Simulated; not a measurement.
Crystal: ZrO2.

```
CELL_PARAMETERS angstrom
5.26000 0.00000 0.00000
0.00000 5.06800 0.00000
0.00000 0.00000 5.07700
ATOMIC_POSITIONS crystal
Zr 0.53000 0.73300 0.25000
Zr 0.47000 0.26700 0.75000
Zr 0.03000 0.26700 0.25000
Zr 0.97000 0.73300 0.75000
O 0.72900 0.46300 0.50000
O 0.27100 0.53700 0.00000
O 0.22900 0.53700 0.50000
O 0.77100 0.46300 0.00000
O 0.86100 0.93200 0.39400
O 0.13900 0.06800 0.89400
O 0.36100 0.06800 0.39400
O 0.63900 0.93200 0.89400
```

Measurements of this composition are mostly on another form, of space group No. 14.

Base run:

* Program: an electronic-structure code
* Functional: RPBE
* Potentials or basis: built-in PAW
* Cutoff: 420 eV
* Density cutoff: 1680 eV
* k mesh: 4 × 4 × 4
* Occupations: fermi-dirac, width 0.05 eV
* Spin: no spin polarisation

Its results: band gap on the k mesh 3.92 eV, indirect (least direct gap 4.05 eV); largest force 0.250 eV/Å.

**Question.** The run is repeated on the same cell with these changes: functional from RPBE to HSE06. What comes out?

**Answer.** Band gap on the k mesh 5.51 eV, indirect (least direct gap 5.65 eV); largest force 0.257 eV/Å.

HSE06 gives the wider gap, since exact exchange removes part of the self-interaction.

Caveats: the PAW data sets come from PBE, with cores solved anew for the run's functional, which leaves a small shift of forces and pressure; the potentials were made for another functional, which shifts forces and pressure (some runs).

Not every run made on this cell is shown here.

Wall time of the runs with 12 atoms in the input: RPBE band structure, 38 s on 4 threads of Arm Neoverse V1; HSE06 single point, 47 s on one NVIDIA H100 GPU, with 2 threads of AMD EPYC 7R13 (Zen 3). This isn't a like-for-like benchmark. The hosts were shared with other jobs. The program was a development build.
